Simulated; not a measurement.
Single points with PBE, PAW, spin-restricted, at the geometries given.

**Question.** Rank them by formation energy per atom at these unrelaxed geometries, against the elements' usual phases, most negative first.
A.
Cs2MoCl6 (420 eV, 6×6×6 mesh on the cell that ran, as a rule the primitive one, fermi-dirac 0.1 eV)
```cif
data_structure
_symmetry_space_group_name_H-M 'Fm-3m'
_symmetry_Int_Tables_number 225
_cell_length_a 10.3448
_cell_length_b 10.3448
_cell_length_c 10.3448
_cell_angle_alpha 90.000
_cell_angle_beta 90.000
_cell_angle_gamma 90.000
_cell_volume 1107.06
loop_
_atom_site_label
_atom_site_type_symbol
_atom_site_symmetry_multiplicity
_atom_site_Wyckoff_symbol
_atom_site_fract_x
_atom_site_fract_y
_atom_site_fract_z
_atom_site_occupancy
Cs1 Cs 8 c 0.25000 0.75000 0.75000 1
Mo1 Mo 4 a 0.00000 0.00000 0.00000 1
Cl1 Cl 24 e 0.50000 0.73060 0.00000 1
```
B.
Na4HgP2 (420 eV, 6×6×6 mesh on the cell that ran, as a rule the primitive one, cold 0.0664 eV)
```cif
data_structure
_symmetry_space_group_name_H-M 'R-3m:H'
_symmetry_Int_Tables_number 166
_cell_length_a 5.0123
_cell_length_b 5.0123
_cell_length_c 25.4686
_cell_angle_alpha 90.000
_cell_angle_beta 90.000
_cell_angle_gamma 120.000
_cell_volume 554.12
loop_
_atom_site_label
_atom_site_type_symbol
_atom_site_symmetry_multiplicity
_atom_site_Wyckoff_symbol
_atom_site_fract_x
_atom_site_fract_y
_atom_site_fract_z
_atom_site_occupancy
Na1 Na 6 c 0.00000 0.00000 0.20750 1
Hg1 Hg 3 a 0.00000 0.00000 0.00000 1
P1 P 6 c 0.00000 0.00000 0.09330 1
Na2 Na 6 c 0.33333 0.66667 0.06857 1
```
C.
LiZnPS4 (420 eV, 6×6×6 mesh on the cell that ran, as a rule the primitive one, fermi-dirac 0.1 eV)
```cif
data_structure
_symmetry_space_group_name_H-M 'I-4'
_symmetry_Int_Tables_number 82
_cell_length_a 5.8001
_cell_length_b 5.8001
_cell_length_c 9.0105
_cell_angle_alpha 90.000
_cell_angle_beta 90.000
_cell_angle_gamma 90.000
_cell_volume 303.12
loop_
_atom_site_label
_atom_site_type_symbol
_atom_site_symmetry_multiplicity
_atom_site_Wyckoff_symbol
_atom_site_fract_x
_atom_site_fract_y
_atom_site_fract_z
_atom_site_occupancy
P1 P 2 d 0.50000 0.00000 0.25000 1
Li1 Li 2 b 0.50000 0.50000 0.00000 1
S1 S 8 g 0.71250 0.77720 0.36520 1
Zn1 Zn 2 a 0.00000 0.00000 0.00000 1
```

**Answer.** A (-1.45 eV), C (-0.67 eV), B (-0.38 eV).

Origins: Cs2MoCl6, a database entry at a rescaled volume; Na4HgP2, a database entry at a rescaled volume; LiZnPS4, a database entry at a rescaled volume. Caveats for one or more cells: many states at the Fermi level without spin polarisation, so a magnetic state may lie lower; the Fermi level lies in a narrow band between gaps, which spin or distortion may split; correlation that this level lacks may open a gap in such a compound; no spin-orbit coupling, which can shift this gap by tenths of an eV.

Cost: 3 timed runs behind this (inputs of 7 to 9 atoms) took 68 to 71 s of wall time each, on one thread (processor not recorded). The program was a development build.
